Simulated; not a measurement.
# A run on BI3

```yaml
crystal:
  lattice:
    - [6.9909013011, 0.0, 0.0]
    - [-3.4954506505, 6.0542981221, 0.0]
    - [0.0, 0.0, 7.3642]
  atoms:
    - { symbol: B, position: [0.3333333333, 0.6666666667, 0.25] }
    - { symbol: B, position: [0.6666666667, 0.3333333333, 0.75] }
    - { symbol: I, position: [0.0393, 0.357, 0.25] }
    - { symbol: I, position: [0.6823, 0.0393, 0.75] }
    - { symbol: I, position: [0.643, 0.6823, 0.25] }
    - { symbol: I, position: [0.9607, 0.643, 0.75] }
    - { symbol: I, position: [0.3177, 0.9607, 0.25] }
    - { symbol: I, position: [0.357, 0.3177, 0.75] }
kpoints:
  mp_grid: { grid: [0, 5, 4] }
scf:
  occupations: { method: fermi_dirac, width: 0.02 }
  max_iter: 80
hamiltonian:
  xc: pbe
  pseudopotentials: { kind: paw }
output:
  forces: true
  stress: true
  populations: true
  efg:
    quadrupole_moments_barn: { B: 0.04059, I: -0.68822 }
    contact_densities: true
```

```sh
dft run input.yaml --threads 4 --pin off --max-ram 10240MiB --backend cpu --events-out ev --progress --plain --runs-dir out
```

Task: Does this calculation finish, and if not, why?

Result: The input was rejected before any iteration. The input holds a mesh with a zero. The program says:

```
Error: invalid value for `kpoints.mp_grid.grid`: each dimension must be in 1..=255
```

Against a sound input the change was `kpoints.mp_grid.grid`: [5, 5, 4] → [0, 5, 4]; `scf.max_iter`: not typed → 80.

With the sound settings the run converges and gives V_zz (10²¹ V/m²) B 2.00 (η 0.00), I 69.3 (η 0.51). Without spin–orbit coupling the gradients at and beside I can be off by some per cent, at some sites by more.
